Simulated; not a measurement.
# Nb2N (P-3m1): a series of runs

The runs below take Nb2N through relaxation of cell and atoms, with PBEsol.

Program: an electronic-structure code. These are calculated values, not measurements. Logs are shortened: lines on timing, memory, paths and dates and some standing lists are left out, and cuts for length are marked.

## Step 1: The crystal as given

The structure is trigonal, space group P-3m1 (No. 164). Conventional cell: a = 3.157 Å, b = 3.157 Å, c = 4.857 Å, α = 90.00°, β = 90.00°, γ = 120.00°. Around Nb (site symmetry 3m) lie 3 N at 2.18 Å. N (site symmetry -3m) has 6 Nb at 2.18 Å as nearest neighbours.

The cell comes from a database or a generator and needn't be the stable form of this composition.

## Step 2: Relaxation of cell and atoms, PBEsol

Contents of input.yaml:

```yaml
crystal:
  lattice:
    - [3.1574200603, 0.0, 0.0]
    - [-1.5787100301, 2.7344059826, 0.0]
    - [0.0, 0.0, 4.856693]
  atoms:
    - { symbol: Nb, position: [0.3333333333, 0.6666666667, 0.74758] }
    - { symbol: Nb, position: [0.6666666667, 0.3333333333, 0.25242] }
    - { symbol: "N", position: [0.0, 0.0, 0.5] }
hamiltonian:
  xc: pbesol
  pseudopotentials: { kind: paw }
kpoints:
  mp_grid: { grid: [10, 10, 6] }
scf:
  occupations: { method: fermi_dirac, width: 0.05 }
output:
  forces: true
  stress: true
  eigenvalues: true
relax:
  f_tol: 0.01
  max_steps: 40
  cell: { stress_tol: 0.05 }
```

Potentials or basis: built-in PAW.

Command:

```bash
$ dft run input.yaml --threads 2 --pin off --max-ram 5632MiB --backend cpu --events-out ev --progress --plain --runs-dir out
```

What it wrote:

```text
Warning: RAYON_NUM_THREADS=2 ignored (pool sized by the plan → 2); use --threads N
Engine: dft, aarch64-unknown-linux-gnu
Pseudopotentials: kind: paw
Pseudopotential: Nb, paw, valence charge 13, recommended cutoff 420 eV (normal), Nb.paw
Pseudopotential: N, paw, valence charge 5, recommended cutoff 420 eV (normal), N.paw
Functional definition: PBEsol
  exchange = pbesol_x
  correlation = pbesol_c
Crystal: 3 atoms, lattice volume = 41.931 Å³
Basis set: ecut = 420 eV, 797 PW (Γ), exchange–correlation on 48×48×72 points (8 copies of the dense FFT grid, shifted against one another)
Bands: 20, of which v1, the nominal top of the filled ones, is band 16 counted from 1 (15 counted from 0)
Symmetry: 12 space group operations
Space group: P-3m1 (ITA 164), of the structure as read, at distance tolerance 3.5e-5 Å
k-points: 72 of 600
Non-local potential: Nb, projectors of the file, l = 0: 3, l = 1: 2, l = 2: 2, l = 3: 1
Non-local potential: N, projectors of the file, l = 0: 2, l = 1: 2, l = 2: 1
PAW form: soft (Blöchl's): semilocal exchange-correlation on the pseudo side does not see the compensation charge
PAW frozen core: Nb, regenerated for the run's functional, and the local potential with it (the file was generated under x = pbe(κ = 0.804, μ = 0.2195149727645171), c = pbe(β = 0.06672455060314922))
PAW frozen core: N, regenerated for the run's functional, and the local potential with it (the file was generated under x = pbe(κ = 0.804, μ = 0.2195149727645171), c = pbe(β = 0.06672455060314922))
PAW one-centre angular grid: Nb, 590 points (default); XC on 64 Gauss nodes
PAW one-centre angular grid: N, 110 points (default); XC on 64 Gauss nodes
Initial density: superposition of atomic densities (neutral atoms: chi_scale 0, normalization atom), corrected by the library's trained network
Initial wavefunctions: pseudopotential atomic-orbital guess
Functional: x = pbesol(κ = 0.804, μ = 0.12345679012345678), c = pbesol(β = 0.046)
SCF iter   1: F=—  HF=-9372.162789 eV  |F-HF|=—  |Δ(HF+E_count)|=         —  Δρ=1.08e-2  dr2=4.02e-2  ethr=1.77e-3  ⟨swp⟩=5.7  Hψ=6397  notcnv=0
preconditioner: auto → Kerker (q_TF=auto, 2.594 Å⁻¹)  [metal: Δε(μ)=0.074 eV  Ē_g=7.358 eV  σ=0.050 eV  W_gap=0.32  n_scr=10 (ndim 8)  ℏωp=22.2 eV  f_vac=0.000  D(μ)=1.37/eV (n_scr^D=8)]
SCF iter   2: F=—  HF=-9372.154710 eV  |F-HF|=—  |Δ(HF+E_count)|=   8.08e-3  Δρ=4.39e-3  dr2=5.75e-3  ethr=1.30e-4  ⟨swp⟩=1.9  Hψ=2133  notcnv=0
SCF iter   3: F=—  HF=-9372.153657 eV  |F-HF|=—  |Δ(HF+E_count)|=   1.05e-3  Δρ=1.03e-3  dr2=2.84e-4  ethr=1.85e-5  ⟨swp⟩=2.0  Hψ=1737  notcnv=0
SCF iter   4: F=—  HF=-9372.153641 eV  |F-HF|=—  |Δ(HF+E_count)|=   1.62e-5  Δρ=1.25e-4  dr2=1.09e-5  ethr=9.16e-7  ⟨swp⟩=2.6  Hψ=1949  notcnv=0
[... 107 lines left out ...]
iter 6 did not close the SCF: its close was put off for the readings that it lacked (scf_convergence_deferred on its scf_iter line)
SCF iter   6: F=-9372.211179 eV  HF=-9372.211179 eV  |F-HF|=0.00e0  |Δ(HF+E_count)|=    0.00e0  Δρ=3.79e-9  dr2=1.74e-15  ethr=1.00e-12  ⟨swp⟩=1.0  Hψ=1440  notcnv=0
SCF iter   7: F=-9372.211179 eV  HF=-9372.211179 eV  |F-HF|=1.82e-12  |Δ(HF+E_count)|=  3.64e-12  Δρ=1.21e-9  dr2=6.01e-16  ethr=1.00e-12  ⟨swp⟩=2.0  Hψ=3741  notcnv=0
SCF 9 converged in 7 iterations: F = -9372.211179 eV  dr2 = 6.01e-16
relax step   9: F+E_penalty+E_count = -9372.21117853 eV  Δ(F+E_penalty+E_count) = +1.127e-5 eV  max|allowed force component| = 1.499e-4 eV/Å  Δτ_max = 0.0000 Å  P = -0.002 GPa  Ω = 40.321 Å³  stress off target by 2.26e-3 GPa  SCF on the basis re-selected at this cell (its energy is not comparable with the rows above)  (7 SCF iters)
basis re-selected at this cell: Δ(F+E_penalty+E_count) = +1.127e-5 eV, ΔP = -0.000 GPa vs the last step (what re-selecting the basis moved, of the pressure what is left beyond the Pulay correction that the steps carried, after the strain that the cell walked since its last selection, with what the two solves' SCF thresholds leave and, on support functions, any second-order correction that the steps lacked; it is no measure of the basis error at this ecutwfc). This SCF's stress stands 2.26e-3 GPa from its target on what of the cell is left free (relax.cell.stress_tol is 5.00e-2 GPa) and its largest allowed force component is 1.50e-4 eV/Å (relax.f_tol is 1.00e-2 eV/Å): within both
SCF converged after 7 iterations
Free energy (F): -9372.211179 eV
Harris-Foulkes:  -9372.211179 eV  (|F-HF|=1.82e-12)
Internal energy: -9372.201136 eV  (E = F + TS)
E sigma→0 (E₀):  -9372.206157 eV
Entropy (-TS):   -0.010042 eV (-3.347 meV/atom)
Fermi energy:    18.529803 eV
--- Per-component energies (eV) ---
  E_band       = -106.466937
  E_kinetic    = 922.034850
  E_local      = -1560.496639  (includes V_loc(G=0)·N_el)
  E_nonlocal   = 285.707897
  E_hartree    = 492.345797
  E_xc         = -410.003801
  E_vxc        = -503.060635  (∫ρ·V_xc dr)
  E_paw        = -6156.990058  (= ΣΔE_a)
  E_vpaw       = -235.344110  (= ΣTr[D̂ρ^β])
  E_aug_tail   = 0.000107  (compensation charges beyond the density's cutoff)
  E_ewald      = -2945.204804
  E_core_change = 0.405517  (= ΣΔE_core)
  E_smearing   = -0.010042  (= −TS)
  E_closure    = -0.000000  (closes the sum)
  Σ components = -9372.211179   (vs F -9372.211179, Δ=0.00e0)
--- Forces (eV/Å), atoms counted from 1 ---
  atom   1  Nb    -0.00000000     0.00000000     0.00014992
  atom   2  Nb     0.00000000    -0.00000000    -0.00014992
  atom   3  N      0.00000000    -0.00000000     0.00000000
  max |Σ_I F_I| component: 3.70e-17 eV/Å
--- Stress (GPa, compression-positive) ---
       -0.002263       0.000000       0.000000
        0.000000      -0.002263       0.000000
        0.000000       0.000000      -0.000752
  P = ⅓ Tr σ = -0.0018 GPa (-0.018 kbar)
--- Band table (eV; the first three rows and the last of 72) ---
  k-point 0: bands = ["-36.8106", "-36.6102", "-13.5418", "-12.6096", "-12.6096", "-12.4516", "-12.4516", "-12.2785", "2.2108", "11.0106", "12.5462", "12.5462", "15.2939", "18.1110", "18.1717", "18.1717", "18.6555", "18.6555", "19.2794", "19.8375"]
  k-point 1: bands = ["-36.7982", "-36.6232", "-13.4687", "-12.5992", "-12.5992", "-12.4622", "-12.4622", "-12.3643", "2.2543", "10.9533", "12.5047", "12.5047", "15.5063", "17.7317", "17.9034", "17.9034", "18.9537", "18.9537", "19.7118", "20.2079"]
  k-point 2: bands = ["-36.7648", "-36.6575", "-13.2726", "-12.5858", "-12.5708", "-12.5708", "-12.4908", "-12.4908", "2.3421", "10.8409", "12.4258", "12.4258", "16.0409", "17.1922", "17.5327", "17.5327", "19.7288", "19.7288", "20.2875", "20.7794"]
  k-point 71: bands = ["-36.6185", "-36.6130", "-13.3207", "-13.2727", "-13.1211", "-12.9561", "-12.4905", "-12.4800", "2.6663", "11.6458", "11.7982", "12.7058", "16.6837", "17.0923", "17.1169", "18.4851", "18.7768", "19.8169", "22.0831", "22.5776"]
--- Relaxed structure (7 steps of the walk, 6 accepted, 2 SCFs on fresh bases) ---
  F+E_penalty+E_count = -9372.21117853 eV   max|allowed force component| = 1.499e-4 eV/Å   (the final SCF, on the basis selected at the relaxed cell)
  cell:  # Å, volume = 40.3207 Å³
    - [3.1149556342634264, -2.8479279055284748e-11, -5.152298143771134e-18]
    - [-1.5574778171070494, 2.697630710947836, -2.719990860458093e-29]
    - [-7.925182538650387e-18, -4.5756062720184215e-18, 4.7983709082125445]
  atoms:
    - { symbol: Nb, position: [0.3333333333333333, 0.6666666666666667, 0.746017647335556] }
    - { symbol: Nb, position: [0.6666666666666665, 0.3333333333333333, 0.2539823526644438] }
    - { symbol: N, position: [-1.925929944387236e-34, 9.62964972193618e-35, 0.5] }
```

It took 14 s on 2 threads of Arm Neoverse V2, shared host; peak memory 0.36 GiB.

Results:

| Item | Value |
| --- | --- |
| Free energy | -9372.2112 eV |
| Relaxed volume | 13.44 Å³/atom |
| Relaxed cell | a = 3.115 Å, b = 3.115 Å, c = 4.798 Å, α = 90.00°, β = 90.00°, γ = 120.00° |
| Space group after relaxing (to 0.05 Å) | P-3m1 (No. 164) |
| Energy gained by relaxing | 19.2 meV/atom |
| Ionic steps | 8 |
| Pressure after relaxing | 0.0 GPa |
| Band gap on the k mesh | none (metal or under the smearing width) |

Step by step:
| step | energy change (eV) | largest force (eV/Å) | volume (Å³) |
| --- | --- | --- | --- |
| 1 | 0.0000 | 0.5011 | 41.93 |
| 2 | -0.0533 | 0.3127 | 40.59 |
| 3 | -0.0593 | 0.0367 | 40.38 |
| 4 | -0.0595 | 0.0052 | 40.34 |
| 5 | -0.0595 | 0.0001 | 40.33 |
| 6 | -0.0575 | 0.0002 | 40.33 |
| 7 | -0.0575 | 0.0002 | 40.32 |
| 8 | -0.0575 | 0.0001 | 40.32 |

Final structure:
```
Nb N
1.0
     3.11496    0.00000    0.00000
    -1.55748    2.69763    0.00000
     0.00000    0.00000    4.79837
Nb N
2 1
Direct
  0.33333 0.66667 0.74602
  0.66667 0.33333 0.25398
  0.00000 0.00000 0.50000
```

Caveat: the plane-wave basis is chosen anew once the cell has moved, so the energies of steps on either side of that aren't comparable; the PAW data sets come from PBE, with cores solved anew for the run's functional, which leaves a small shift of forces and pressure.

## Step 3: Relaxation of cell and atoms, PBEsol, target pressure 2 GPa, at which the enthalpy is minimised

Changes to input.yaml since step 2:

```diff
@@ -20,2 +20,6 @@
   eigenvalues: true
+  write_density: true
+  write_potential: true
+  elf: true
+  volumetric_format: npy
 relax:
@@ -23,2 +27,2 @@
   max_steps: 40
-  cell: { stress_tol: 0.05 }
+  cell: { stress_tol: 0.05, p_target: 2.0 }
```

Potentials or basis: built-in PAW.

Command:

```bash
$ dft run input.yaml --threads 2 --pin off --max-ram 5632MiB --backend cpu --events-out ev --progress --plain --runs-dir out
```

What it wrote:

```text
Warning: RAYON_NUM_THREADS=2 ignored (pool sized by the plan → 2); use --threads N
[... 7 set-up lines as earlier in the session ...]
Crystal: 3 atoms, lattice volume = 41.931 Å³
Basis set: ecut = 420 eV, 797 PW (Γ), exchange–correlation on 48×48×72 points (8 copies of the dense FFT grid, shifted against one another)
Bands: 20, of which v1, the nominal top of the filled ones, is band 16 counted from 1 (15 counted from 0)
[... 2 set-up lines as earlier in the session ...]
k-points: 72 of 600
[... 10 set-up lines as earlier in the session ...]
SCF iter   1: F=—  HF=-9372.162789 eV  |F-HF|=—  |Δ(HF+E_count)|=         —  Δρ=1.08e-2  dr2=4.02e-2  ethr=1.77e-3  ⟨swp⟩=5.7  Hψ=6397  notcnv=0
preconditioner: auto → Kerker (q_TF=auto, 2.594 Å⁻¹)  [metal: Δε(μ)=0.074 eV  Ē_g=7.358 eV  σ=0.050 eV  W_gap=0.32  n_scr=10 (ndim 8)  ℏωp=22.2 eV  f_vac=0.000  D(μ)=1.37/eV (n_scr^D=8)]
SCF iter   2: F=—  HF=-9372.154710 eV  |F-HF|=—  |Δ(HF+E_count)|=   8.08e-3  Δρ=4.39e-3  dr2=5.75e-3  ethr=1.30e-4  ⟨swp⟩=1.9  Hψ=2133  notcnv=0
SCF iter   3: F=—  HF=-9372.153657 eV  |F-HF|=—  |Δ(HF+E_count)|=   1.05e-3  Δρ=1.03e-3  dr2=2.84e-4  ethr=1.85e-5  ⟨swp⟩=2.0  Hψ=1737  notcnv=0
SCF iter   4: F=—  HF=-9372.153641 eV  |F-HF|=—  |Δ(HF+E_count)|=   1.62e-5  Δρ=1.25e-4  dr2=1.09e-5  ethr=9.16e-7  ⟨swp⟩=2.6  Hψ=1949  notcnv=0
SCF iter   5: F=—  HF=-9372.153644 eV  |F-HF|=—  |Δ(HF+E_count)|=   3.47e-6  Δρ=3.00e-5  dr2=3.70e-7  ethr=3.51e-8  ⟨swp⟩=2.0  Hψ=1876  notcnv=0
[... 116 lines left out ...]
SCF converged after 7 iterations
Free energy (F): -9372.209234 eV
Harris-Foulkes:  -9372.209234 eV  (|F-HF|=1.82e-12)
Internal energy: -9372.199173 eV  (E = F + TS)
E sigma→0 (E₀):  -9372.204204 eV
Entropy (-TS):   -0.010060 eV (-3.353 meV/atom)
Fermi energy:    18.697127 eV
--- Per-component energies (eV) ---
  E_band       = -101.455465
  E_kinetic    = 922.964158
  E_local      = -1548.217529  (includes V_loc(G=0)·N_el)
  E_nonlocal   = 285.763091
  E_hartree    = 488.474579
  E_xc         = -410.313241
  E_vxc        = -503.469332  (∫ρ·V_xc dr)
  E_paw        = -6157.058642  (= ΣΔE_a)
  E_vpaw       = -235.445119  (= ΣTr[D̂ρ^β])
  E_aug_tail   = 0.000108  (compensation charges beyond the density's cutoff)
  E_ewald      = -2954.217213
  E_core_change = 0.405517  (= ΣΔE_core)
  E_smearing   = -0.010060  (= −TS)
  E_closure    = 0.000000  (closes the sum)
  Σ components = -9372.209234   (vs F -9372.209234, Δ=0.00e0)
--- Forces (eV/Å), atoms counted from 1 ---
  atom   1  Nb     0.00000000     0.00000000     0.00016010
  atom   2  Nb     0.00000000    -0.00000000    -0.00016010
  atom   3  N      0.00000000     0.00000000     0.00000000
  max |Σ_I F_I| component: 3.70e-17 eV/Å
--- Stress (GPa, compression-positive) ---
        1.998242       0.000000       0.000000
        0.000000       1.998242      -0.000000
        0.000000      -0.000000       1.999480
  P = ⅓ Tr σ = 1.9987 GPa (19.987 kbar)
--- Band table (eV; the first three rows and the last of 72) ---
  k-point 0: bands = ["-36.6340", "-36.4275", "-13.3852", "-12.4260", "-12.4260", "-12.2649", "-12.2649", "-12.0908", "2.3528", "11.1379", "12.6898", "12.6898", "15.4664", "18.2626", "18.3436", "18.3436", "18.8168", "18.8168", "19.4340", "19.9990"]
  k-point 1: bands = ["-36.6210", "-36.4410", "-13.3100", "-12.4154", "-12.4154", "-12.2757", "-12.2757", "-12.1793", "2.3977", "11.0814", "12.6469", "12.6469", "15.6757", "17.8774", "18.0690", "18.0690", "19.1191", "19.1191", "19.8760", "20.3781"]
  k-point 2: bands = ["-36.5863", "-36.4766", "-13.1079", "-12.4080", "-12.3863", "-12.3863", "-12.3051", "-12.3051", "2.4885", "10.9702", "12.5661", "12.5661", "16.2002", "17.3383", "17.6918", "17.6918", "19.9070", "19.9070", "20.4627", "20.9614"]
  k-point 71: bands = ["-36.4354", "-36.4300", "-13.1561", "-13.1076", "-12.9501", "-12.7858", "-12.3066", "-12.2966", "2.8100", "11.7785", "11.9295", "12.8420", "16.8149", "17.2555", "17.2723", "18.6634", "18.9554", "20.0103", "22.2771", "22.7829"]
--- Relaxed structure (7 steps of the walk, 6 accepted, 2 SCFs on fresh bases) ---
  F+E_penalty+E_count = -9372.20923377 eV   max|allowed force component| = 1.601e-4 eV/Å   (the final SCF, on the basis selected at the relaxed cell)
  cell:  # Å, volume = 40.0067 Å³
    - [3.1065704032908927, -2.8402614858549208e-11, -6.1746904132752644e-18]
    - [-1.553285201620849, 2.690368887908984, -3.259328282084295e-29]
    - [-9.497809963505632e-18, -5.4835631390839955e-18, 4.78673449103389]
  atoms:
    - { symbol: Nb, position: [0.33333333333333326, 0.6666666666666666, 0.7465342656449753] }
    - { symbol: Nb, position: [0.6666666666666666, 0.3333333333333333, 0.25346573435502484] }
    - { symbol: N, position: [0.0, 0.0, 0.5] }
```

Wall time 14 s (2 threads of Arm Neoverse V2, shared host); peak memory 0.36 GiB.

Results:

| Item | Value |
| --- | --- |
| Free energy | -9372.2092 eV |
| Relaxed volume | 13.34 Å³/atom |
| Relaxed cell | a = 3.107 Å, b = 3.107 Å, c = 4.787 Å, α = 90.00°, β = 90.00°, γ = 120.00° |
| Space group after relaxing (to 0.05 Å) | P-3m1 (No. 164) |
| Energy change on relaxing (the enthalpy is what falls) | -18.5 meV/atom |
| Ionic steps | 8 |
| Pressure after relaxing | 2.0 GPa |
| Band gap on the k mesh | none (metal or under the smearing width) |

Step by step:
| step | energy change (eV) | largest force (eV/Å) | volume (Å³) |
| --- | --- | --- | --- |
| 1 | 0.0000 | 0.5011 | 41.93 |
| 2 | -0.0546 | 0.3209 | 40.30 |
| 3 | -0.0586 | 0.0528 | 40.09 |
| 4 | -0.0580 | 0.0038 | 40.02 |
| 5 | -0.0580 | 0.0000 | 40.02 |
| 6 | -0.0557 | 0.0001 | 40.02 |
| 7 | -0.0556 | 0.0002 | 40.01 |
| 8 | -0.0556 | 0.0002 | 40.01 |

Final structure:
```yaml
crystal:
  lattice:
    - [3.10657, 0.00000, 0.00000]
    - [-1.55329, 2.69037, 0.00000]
    - [0.00000, 0.00000, 4.78673]
  atoms:
    - { symbol: Nb, position: [0.33333, 0.66667, 0.74653] }
    - { symbol: Nb, position: [0.66667, 0.33333, 0.25347] }
    - { symbol: N, position: [0.00000, 0.00000, 0.50000] }
```

Levels at points of the mesh, in eV from the Fermi level:
| k point | band 11 | band 12 | band 13 | band 14 | band 15 | band 16 | band 17 | band 18 | band 19 | band 20 |
| --- | --- | --- | --- | --- | --- | --- | --- | --- | --- | --- |
| (0.00, 0.00, 0.00) | -6.01 | -6.01 | -3.23 | -0.43 | -0.35 | -0.35 | 0.12 | 0.12 | 0.74 | 1.30 |
| (0.00, 0.00, -0.50) | -6.17 | -6.17 | -2.00 | -1.78 | -1.15 | -1.15 | 1.88 | 1.88 | 2.00 | 2.46 |
| (0.00, -0.50, 0.00) | -6.11 | -5.90 | -4.15 | -2.01 | -0.84 | 1.73 | 2.09 | 3.31 | 3.32 | 3.93 |
| (0.00, -0.50, -0.50) | -6.11 | -5.84 | -3.03 | -1.50 | -1.24 | 0.40 | 0.81 | 2.61 | 2.98 | 3.41 |

Caveat: the plane-wave basis is chosen anew once the cell has moved, so the energies of steps on either side of that aren't comparable; the PAW data sets come from PBE, with cores solved anew for the run's functional, which leaves a small shift of forces and pressure.

(Continued in part 2 of 2.)
